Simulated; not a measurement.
Structures of BP: which is lowest?

Plane-wave DFT with scalar-relativistic PAW potentials, cutoff 420 eV, Γ-centred meshes chosen by cell and gap, Gaussian smearing with energies taken to zero width. Every cell was relaxed (cell and atoms) in a run of its own, within the symmetry of its start. Functional: PBE.

Relaxed structures (starts from databases or built by putting these elements on another compound's sites):
A. P6_3/mmc, 4 atoms in the computed cell, a = 3.214 Å, c = 9.591 Å; sites (symmetry × multiplicity) B -6m2 × 2, P -6m2 × 2; start: built
B. F-43m, 2 atoms in the computed cell, a = 4.548 Å; sites (symmetry × multiplicity) B -43m × 4, P -43m × 4; start: database
C. P6_3mc, 4 atoms in the computed cell, a = 3.200 Å, c = 5.306 Å; sites (symmetry × multiplicity) B 3m. × 2, P 3m. × 2; start: database

Q: Rank them by energy. Could pressure change the order?

A:
| structure | group | E − E(lowest) (meV/atom) | V (Å³/atom) | gap on mesh (eV) |
| --- | --- | --- | --- | --- |
| B | F-43m | 0.0 | 11.76 | 1.25 |
| C | P6_3mc | 10.9 | 11.76 | 1.08 |
| A | P6_3/mmc | 380 | 21.45 | 0.89 |

B is lowest, 11 meV/atom under C. The two lowest differ in volume by under 3 %, too little for a first-order estimate of what pressure does to that pair (other pairs aren't weighed here); with rigid cells even 3 % in favour of the higher one would need about 5 GPa. Other structures may lie lower than all of these, and vibrations aren't counted.

Timing: 3 timed runs behind this (PBE cell relaxation; inputs of 2 to 4 atoms) needed 1.9 to 8.6 s of wall time each, on 1 to 4 threads of Arm Neoverse V2 or Intel Xeon 6975P-C (Granite Rapids). Launch command of the longest: `dft run input.yaml --threads 1 --pin off --max-ram 2560MiB --backend cpu --events-out ev --progress --plain --runs-dir out`. The hosts were shared with other jobs. The program was a development build.
